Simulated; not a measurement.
# Convex hull of Pr–In

All numbers below come from DFT PBE, scalar-relativistic, plane waves, PAW, and for the lanthanide a 4f-in-core norm-conserving potential. Settings: cutoff 660 eV, Γ-centred meshes spaced at most about 0.3 Å⁻¹, and about 0.25 Å⁻¹ or finer for metals (2π included), Gaussian smearing. No spin polarisation.

Energies over the elements count from the elements' standard structures at the same level, with no fitted energy shifts.

All energies are static (0 K, no zero-point motion). The k mesh leaves some 4 meV/atom of noise in the energy of each metallic cell.

Database cells and invented structures were relaxed alike (other known phases may be missing); the table has the lowest at each composition. Materials Project cells can be hypothetical. The lowest database cell of In (-0.002) lies slightly below the reference, and the hull starts from that value.

```tsv
phase	lowest structure	reached from	V (Å³/atom)	ΔE_f (eV/atom)	above hull (eV/atom)	gap on mesh (eV)
Pr3In	Pm-3m (No. 221)	a cell as deposited in COD	31.6	-0.285	0.000	0.00
Pr2In	P6_3/mmc (No. 194)	a cell as deposited in COD	31.7	-0.344	0.014	0.00
PrIn	Pm-3m (No. 221)	a Materials Project cell	29.6	-0.503	0.000	0.00
Pr3In5	Cmcm (No. 63)	a Materials Project cell	28.5	-0.537	0.000	0.00
PrIn3	Pm-3m (No. 221)	a cell as deposited in COD	26.6	-0.483	0.000	0.00
```

On the hull of the phases computed: Pr3In, PrIn, Pr3In5, PrIn3. The deepest is Pr3In5 at -0.537 eV/atom.

Pr2In in this cell would release 14 meV/atom by parting into 66.7 % Pr3In + 33.3 % PrIn (shares of atoms). It is a compound on record, and a margin this small is within the functional's error. Some types were kept out of the candidates beforehand, so the set may lack a known form.

The lanthanide is trivalent by construction, without f bands, f moments or other valences. The reference runs of the other elements, and any phases without the lanthanide, used 420 eV, which shifts energies against them by under 10 meV/atom. The lanthanide's reference is the lowest of its hcp, dhcp and fcc cells.
